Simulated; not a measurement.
## Compressing TiSi: a fit and a missing row

TiSi, Cmmm, a = 3.630 Å, b = 4.224 Å, c = 3.814 Å. The structure is a COD entry; whether it is the stable form wasn't checked. The program: PBE, PAW, 420 eV, Γ-centred 10×6×10 mesh on 8 atoms, Gaussian smearing 0.10 eV; no spin polarisation. Shape and atoms are relaxed at each volume; pressure is positive in compression.

| V (Å³/atom) | P (GPa) |
| --- | --- |
| 12.863 | 21.26 |
| 13.302 | 14.65 |
| 13.740 | ? |
| 14.179 | 4.13 |
| 14.617 | 0.00 |
| 15.056 | -3.51 |
| 15.494 | -6.48 |
| 16.079 | -9.45 |

Question: Take V0 = 14.617 Å³/atom, fit the third-order Birch–Murnaghan form to the other rows, and predict the missing pressure.

Answer: With the Eulerian strain f = ½[(V0/V)^(2/3) − 1] and y = P/[3f(1 + 2f)^(5/2)], the form is the line y = B0 + 1.5 B0 (B0′ − 4) f. Rows (f, y): 0.04448, 128.8; 0.03243, 128.7; 0.01024, 127.8; -0.00977, 125.8; -0.01905, 124.9; -0.03079, 119.9. Means f = 0.004590, y = 125.98; Σ(Δf)² = 0.004415, ΣΔfΔy = 0.4417; the slope is their ratio. y = 125.5 + 100.1 f GPa, so B0 = 125.5 GPa and B0′ = 4 + 2 × (100.1)/(3 × 125.5) = 4.53. At V = 13.740, f = 0.02106, y = 127.61 and P = 8.94 GPa. The run gave 8.89 GPa, so the fit is 0.05 GPa too high, within the rms miss on the fitted rows (0.12 GPa).

Wall-clock times with 8 atoms in the input, where recorded: PBE fixed-volume relaxation (7 runs), 23 to 38 s each on 2 threads of AMD EPYC 9R45 (Zen 5); PBE cell relaxation, 8.4 min on one thread of Intel Xeon Platinum 8259CL (Skylake/Cascade Lake). The times give a sense of scale, and aren't a controlled comparison. The hosts were shared, and the program was a development build.
